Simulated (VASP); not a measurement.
# SnS₂: relaxation of the cell

SnS₂, P-3m1 (no. 164), 3 atoms in the cell. AM05; PAW potentials Sn_d, S (PBE set).

What the run is for: cell; Relaxation passes: 2.

## Input

INCAR.step1:
```
SYSTEM = SnS2
GGA = AM
ISMEAR = 0
SIGMA = 0.03
LWAVE = .False.
LCHARG = .False.
NSW = 80
PREC = Accurate
LASPH = .True.
LREAL = .False.
ALGO = Normal
EDIFF = 1E-6
NELM = 120
GGA_COMPAT = .False.
IBRION = 2
ISIF = 3
EDIFFG = -0.005
NELMIN = 4
ENCUT = 550
EFERMI = MIDGAP
KPAR = 2
POTIM = 0.5
```

INCAR.step3, as INCAR.step1 but for:
```
- NSW = 80
- IBRION = 2
- ISIF = 3
- EDIFFG = -0.005
- NELMIN = 4
- POTIM = 0.5
+ ISIF = 2
```

KPOINTS:
```
Automatic mesh
0
Gamma
  9 9 5
  0 0 0
```

POSCAR.step1:
```
SnS2
1.0
    3.7103710608      0.0000000000      0.0000000000
   -1.8551855304      3.2132755961      0.0000000000
    0.0000000000      0.0000000000      5.9830880420
Sn S
1 2
Direct
    0.0000000000      0.0000000000      0.0000000000
    0.6666666667      0.3333333333      0.7500000000
    0.3333333333      0.6666666667      0.2500000000
```

Commands (each step's output is kept before the next begins):
```
cat potpaw_PBE.64/Sn_d/POTCAR potpaw_PBE.64/S/POTCAR > POTCAR
cp INCAR.step1 INCAR
cp POSCAR.step1 POSCAR
mpirun -np 2 vasp_std > vasp.out
cp CONTCAR POSCAR
mpirun -np 2 vasp_std > vasp.out
cp CONTCAR POSCAR
cp INCAR.step3 INCAR
mpirun -np 2 vasp_std > vasp.out
```

## Result

- Volume (A^3): 94.148
- Pressure left (GPa): -0.01
- Ionic steps: 63
- SCF steps in all: 463

Ionic steps, some left out (each pass sets up its plane waves anew for its first cell):

| Pass | Energy (eV) | Largest force (eV/A) | Volume (A^3/atom) | Pressure (GPa) | SCF steps |
|---|---|---|---|---|---|
| 1 | -13.51995 | 0.5164 | 23.7777 | -2.91 | 14 |
| 1 | -13.55123 | 0.0826 | 22.9486 | 0.18 | 8 |
| 1 | -13.55346 | 0.0833 | 22.9888 | 0.25 | 6 |
| 1 | -13.56106 | 0.1696 | 23.4790 | 0.61 | 9 |
| 1 | -13.56556 | 0.1861 | 23.7901 | 0.32 | 7 |
| 1 | -13.57610 | 0.2405 | 25.2105 | -0.79 | 10 |
| 1 | -13.58261 | 0.0182 | 25.4069 | 0.28 | 8 |
| 1 | -13.58310 | 0.0296 | 25.5433 | 0.23 | 6 |
| 1 | -13.58376 | 0.0685 | 26.3279 | -0.06 | 9 |
| 1 | -13.58486 | 0.0229 | 26.2811 | -0.11 | 9 |
| 2 | -13.59718 | 0.0211 | 30.7365 | 0.20 | 10 |
| 2 | -13.59719 | 0.0203 | 30.7488 | 0.19 | 5 |
| 2 | -13.59722 | 0.0175 | 30.7858 | 0.18 | 6 |
| 2 | -13.59728 | 0.0123 | 30.8596 | 0.15 | 6 |
| 2 | -13.59737 | 0.0026 | 31.0075 | 0.10 | 9 |
| 2 | -13.59746 | 0.0162 | 31.3036 | -0.01 | 9 |
| 2 | -13.59745 | 0.0152 | 31.2923 | 0.00 | 5 |
| 2 | -13.59746 | 0.0144 | 31.3013 | -0.01 | 4 |
| 2 | -13.59749 | 0.0098 | 31.3284 | -0.01 | 5 |
| 2 | -13.59751 | 0.0015 | 31.3826 | -0.01 | 6 |

The volume after each pass is 29.1871, 31.3826 A^3/atom.

Limits: The layers (or molecules) are held by dispersion, which AM05 lacks or has only in part, so their distance isn't the crystal's.

VASP 6.6.1 took 1862 s on 2 cores (Intel Xeon Platinum 8259CL @ 2.50GHz (Skylake/Cascade Lake)), a shared host.
